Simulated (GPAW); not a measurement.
# ZrSe2 (P-3m1) in GPAW: notebook, part 2 of 2

GPAW 26.7.0. The steps go on from the part before.

## Step 3: Band structure, PBEsol, spin-orbit coupling, no magnetisation

File run.py:

```python
import numpy as np
from ase.dft.bandgap import bandgap
from ase.io import read, write
from ase.units import GPa
from gpaw import GPAW, PW, setup_paths
from gpaw.spinorbit import soc_eigenstates

setup_paths.insert(0, '.')

atoms = read('ZrSe2.cif')

calc = GPAW(mode=PW(600),
            xc='PBEsol',
            kpts={'size': (6, 6, 3), 'gamma': True},
            occupations={'name': 'fermi-dirac', 'width': 0.05},
            nbands=24,
            convergence={'density': 1e-05, 'energy': 1e-05},
            maxiter=150,
            txt='gpaw.txt')
atoms.calc = calc
energy = atoms.get_potential_energy()
forces = atoms.get_forces()
stress = atoms.get_stress()
calc.write('gs.gpw')
write('result.traj', atoms)
print(f'Energy: {energy:.6f} eV')
print('Forces (eV/A):')
print(forces.round(4))
print('Stress (GPa):', (stress / GPa).round(3))
print('Fermi level:', round(calc.get_fermi_level(), 4), 'eV')
print(f'Gap: {bandgap(calc)[0]:.4f} eV, direct: {bandgap(calc, direct=True)[0]:.4f} eV')

path = atoms.cell.bandpath('GMKGALHA,LM,KH', npoints=100, eps=1e-4)
bs_calc = calc.fixed_density(kpts=path, symmetry='off', nbands=39,
                             convergence={'bands': 'CBM+6.0', 'eigenstates': 1e-6}, txt='bands.txt')
bs = bs_calc.band_structure()
bs.write('bs.json')
print(f'Gap on the path: {bandgap(bs_calc)[0]:.4f} eV')

soc = soc_eigenstates(bs_calc, theta=54.7, phi=45)
np.savetxt('soc_bands.dat', soc.eigenvalues(), fmt='%.4f')
mesh = soc_eigenstates('gs.gpw', theta=54.7, phi=45)
np.savetxt('soc_mesh.dat', mesh.eigenvalues(), fmt='%.4f')
print('Fermi level with spin-orbit coupling:', round(mesh.fermi_level, 4), 'eV')
```

File ZrSe2.cif:

```cif
data_ZrSe2
_cell_length_a 3.79800000
_cell_length_b 3.79800000
_cell_length_c 6.19200000
_cell_angle_alpha 90.00000000
_cell_angle_beta 90.00000000
_cell_angle_gamma 120.00000000
_space_group_name_H-M_alt 'P-3m1'
_space_group_name_Hall '-P 3 2"'
_space_group_IT_number 164
loop_
_space_group_symop_operation_xyz
'x,y,z'
'-x,-y,-z'
'-y,x-y,z'
'y,-x+y,-z'
'-x+y,-x,z'
'x-y,x,-z'
'y,x,-z'
'-y,-x,z'
'x-y,-y,-z'
'-x+y,y,z'
'-x,-x+y,-z'
'x,x-y,z'
loop_
_atom_site_label
_atom_site_type_symbol
_atom_site_symmetry_multiplicity
_atom_site_Wyckoff_symbol
_atom_site_fract_x
_atom_site_fract_y
_atom_site_fract_z
_atom_site_occupancy
Zr1 Zr 1 a 0.0000000000 0.0000000000 0.0000000000 1
Se1 Se 2 d 0.6666666667 0.3333333333 0.7500000000 1
```

Potentials or basis: PAW data sets generated in the run's folder for this functional, pw.

Command:

```
$ gpaw-setup -f PBEsol Se Zr
$ OMP_NUM_THREADS=1 python run.py
```

Results (log left out):

```
Free energy             : -19.6445 eV
Pressure                : -1.3 GPa
Largest force           : 0.053 eV/Å
Band gap on the k mesh  : 0.25 eV, indirect (least direct gap 0.85 eV)
Band gap along the path : 0.17 eV, indirect (least direct gap 0.85 eV)
```

Forces in eV/Å, atoms in the order of the input:
```
Zr   0.000  0.000  0.000
Se   0.000  0.000 -0.053
Se   0.000  0.000  0.053
```

Stress tensor (GPa, compression positive):
```
-1.92  0.00  0.00
 0.00 -1.92  0.00
 0.00  0.00 -0.07
```

Levels at the corners of the path, in eV from the valence-band top:
| point | band 22 | band 23 | band 24 | band 25 | band 26 | band 27 |
| --- | --- | --- | --- | --- | --- | --- |
| Γ | -0.03 | 0.00 | 0.00 | 0.85 | 0.85 | 0.86 |
| M | -2.32 | -1.49 | -1.49 | 0.37 | 0.37 | 2.32 |
| K | -2.46 | -1.90 | -1.90 | 1.48 | 1.48 | 2.37 |
| Γ | -0.03 | 0.00 | 0.00 | 0.85 | 0.85 | 0.86 |
| A | -0.51 | -0.20 | -0.20 | 0.82 | 0.82 | 0.83 |
| L | -1.33 | -1.01 | -1.01 | 0.17 | 0.17 | 2.32 |
| H | -2.16 | -2.12 | -2.12 | 1.55 | 1.55 | 1.97 |
| A | -0.51 | -0.20 | -0.20 | 0.82 | 0.82 | 0.83 |
| L | -1.33 | -1.01 | -1.01 | 0.17 | 0.17 | 2.32 |
| M | -2.32 | -1.49 | -1.49 | 0.37 | 0.37 | 2.32 |
| K | -2.46 | -1.90 | -1.90 | 1.48 | 1.48 | 2.37 |
| H | -2.16 | -2.12 | -2.12 | 1.55 | 1.55 | 1.97 |

Caveat: spin-orbit coupling was added after a scalar SCF, so levels and gaps hold it while energy, forces, pressure and moments don't; this program's spin-orbit splittings come out too wide for heavy elements; the mesh misses the band edges, which the band path finds closer together; this functional lacks dispersion, which binds the layers, so the pressure and a relaxed spacing across them are unreliable.

## Step 4: Band structure, PBE+U

File run.py:

```python
from ase.dft.bandgap import bandgap
from ase.io import read, write
from ase.units import GPa
from gpaw import GPAW, PW

atoms = read('ZrSe2.xyz')

calc = GPAW(mode=PW(600),
            xc='PBE',
            kpts={'size': (6, 6, 3), 'gamma': True},
            occupations={'name': 'fermi-dirac', 'width': 0.05},
            setups={'Zr': ':d,2.0'},
            nbands=24,
            convergence={'density': 1e-05, 'energy': 1e-05},
            maxiter=150,
            txt='gpaw.txt')
atoms.calc = calc
energy = atoms.get_potential_energy()
forces = atoms.get_forces()
stress = atoms.get_stress()
calc.write('gs.gpw')
write('result.traj', atoms)
print(f'Energy: {energy:.6f} eV')
print('Forces (eV/A):')
print(forces.round(4))
print('Stress (GPa):', (stress / GPa).round(3))
print('Fermi level:', round(calc.get_fermi_level(), 4), 'eV')
print(f'Gap: {bandgap(calc)[0]:.4f} eV, direct: {bandgap(calc, direct=True)[0]:.4f} eV')

path = atoms.cell.bandpath('GMKGALHA,LM,KH', npoints=60, eps=1e-4)
bs_calc = calc.fixed_density(kpts=path, symmetry='off', nbands=39,
                             convergence={'bands': 'CBM+6.0', 'eigenstates': 1e-6}, txt='bands.txt')
bs = bs_calc.band_structure()
bs.write('bs.json')
print(f'Gap on the path: {bandgap(bs_calc)[0]:.4f} eV')
```

File ZrSe2.xyz:

```xyz
3
Lattice="3.7980000000 0.0000000000 0.0000000000 -1.8990000000 3.2891644836 0.0000000000 0.0000000000 0.0000000000 6.1920000000" Properties=species:S:1:pos:R:3 pbc="T T T"
Zr     0.0000000000      0.0000000000      0.0000000000
Se     1.8990000002      1.0963881611      4.6440000000
Se    -0.0000000002      2.1927763225      1.5480000000
```

Potentials or basis: GPAW PAW data sets (gpaw-data 1.2.1), pw.

Command:

```
$ OMP_NUM_THREADS=1 python run.py
```

The run converged. Its results:

* Free energy: -16.9944 eV
* Pressure: 3.4 GPa
* Largest force: 0.408 eV/Å
* Band gap on the k mesh: 0.73 eV, indirect (least direct gap 1.43 eV)
* Band gap along the path: 0.65 eV, indirect (least direct gap 1.43 eV)

Forces in eV/Å, atoms in the order of the input:
```
Zr   0.000  0.000  0.000
Se   0.000  0.000 -0.408
Se   0.000  0.000  0.408
```

Stress tensor (GPa, compression positive):
```
3.12 0.00 0.00
0.00 3.12 0.00
0.00 0.00 4.09
```

Levels at the corners of the path, in eV from the valence-band top:
| point | band 8 | band 9 | band 10 | band 11 | band 12 | band 13 | band 14 | band 15 | band 16 | band 17 |
| --- | --- | --- | --- | --- | --- | --- | --- | --- | --- | --- |
| Γ | -2.71 | -2.71 | -0.08 | -0.08 | -0.01 | 1.42 | 1.42 | 1.95 | 4.41 | 4.41 |
| M | -3.00 | -2.61 | -2.49 | -2.16 | -1.40 | 0.82 | 2.99 | 3.31 | 4.93 | 5.18 |
| K | -3.55 | -3.55 | -2.30 | -2.30 | -1.79 | 2.08 | 2.98 | 2.98 | 4.16 | 4.16 |
| Γ | -2.71 | -2.71 | -0.08 | -0.08 | -0.01 | 1.42 | 1.42 | 1.95 | 4.41 | 4.41 |
| A | -2.67 | -2.67 | -2.06 | -0.24 | -0.24 | 1.40 | 1.40 | 2.28 | 4.80 | 4.80 |
| L | -3.64 | -2.66 | -2.48 | -1.10 | -1.01 | 0.65 | 2.98 | 3.31 | 4.62 | 4.93 |
| H | -3.73 | -3.42 | -2.40 | -1.99 | -1.99 | 2.18 | 2.59 | 2.59 | 4.91 | 4.91 |
| A | -2.67 | -2.67 | -2.06 | -0.24 | -0.24 | 1.40 | 1.40 | 2.28 | 4.80 | 4.80 |
| L | -3.64 | -2.66 | -2.48 | -1.10 | -1.01 | 0.65 | 2.98 | 3.31 | 4.62 | 4.93 |
| M | -3.00 | -2.61 | -2.49 | -2.16 | -1.40 | 0.82 | 2.99 | 3.31 | 4.93 | 5.18 |
| K | -3.55 | -3.55 | -2.30 | -2.30 | -1.79 | 2.08 | 2.98 | 2.98 | 4.16 | 4.16 |
| H | -3.73 | -3.42 | -2.40 | -1.99 | -1.99 | 2.18 | 2.59 | 2.59 | 4.91 | 4.91 |

Caveat: this functional lacks dispersion, which binds the layers, so the pressure and a relaxed spacing across them are unreliable.

## Step 5: Summary

```tsv
level	potentials or basis	spin	U	band points	spin axis theta (degrees)	spin axis phi (degrees)	soc after scf	gap on the mesh (eV)	pressure (GPa)	largest force (eV/Å)
LDA+U	the program's PAW data sets (release 1.2.1) made for this functional, pw	off	Zr d U = 3 eV	60	-	-	-	0.78	-0.9	0.12
PBEsol	PAW data sets generated in the run's folder for this functional, pw	SOC, no magnetisation	-	100	54.7	45	second variation	0.25	-1.3	0.05
PBE+U	GPAW PAW data sets (gpaw-data 1.2.1), pw	off	Zr d U = 2 eV	60	-	-	-	0.73	3.4	0.41
```

Alike in all rows: task band structure; cell as given; k mesh 6 × 6 × 3; cutoff (eV) 600; smearing fermi-dirac 0.05 eV.

Caveats: this functional lacks dispersion, which binds the layers, so the pressure and a relaxed spacing across them are unreliable (some runs); spin-orbit coupling was added after a scalar SCF, so levels and gaps hold it while energy, forces, pressure and moments don't (some runs); this program's spin-orbit splittings come out too wide for heavy elements (some runs); the mesh misses the band edges, which the band path finds closer together (some runs).

Total energies depend on the potentials used, so only differences within one code and one set of settings carry meaning.

## Step 6: Comparison with measurements

Step 2. Against the measured gap of ZrSe2, 1.2 eV (indirect; quoted in “Stress-Tuned Optical Transitions in Layered 1T-MX2 (M= Hf, Zr, Sn; X= S, Se) Crystals”, 2022, arxiv:2210.12074), the calculated 0.71 eV is off by -0.49 eV. Spin-orbit coupling on Se, Zr is left out. The value is that of LDA+U, without temperature or zero-point motion.

Step 3. A measured gap of ZrSe2 is 1.2 eV (indirect; quoted in “Stress-Tuned Optical Transitions in Layered 1T-MX2 (M= Hf, Zr, Sn; X= S, Se) Crystals”, 2022, arxiv:2210.12074); the calculated 0.17 eV misses it by -1.03 eV. So large a miss can be the level of theory's own, or it may mean another phase, state or a wrong row. The value is that of PBEsol, without temperature or zero-point motion. Semilocal functionals fall short of measured gaps as a rule.

Step 4. Against the measured gap of ZrSe2, 1.2 eV (indirect; quoted in “Stress-Tuned Optical Transitions in Layered 1T-MX2 (M= Hf, Zr, Sn; X= S, Se) Crystals”, 2022, arxiv:2210.12074), the calculated 0.65 eV is off by -0.55 eV. Spin-orbit coupling on Se, Zr is left out. The value is that of PBE+U, without temperature or zero-point motion.
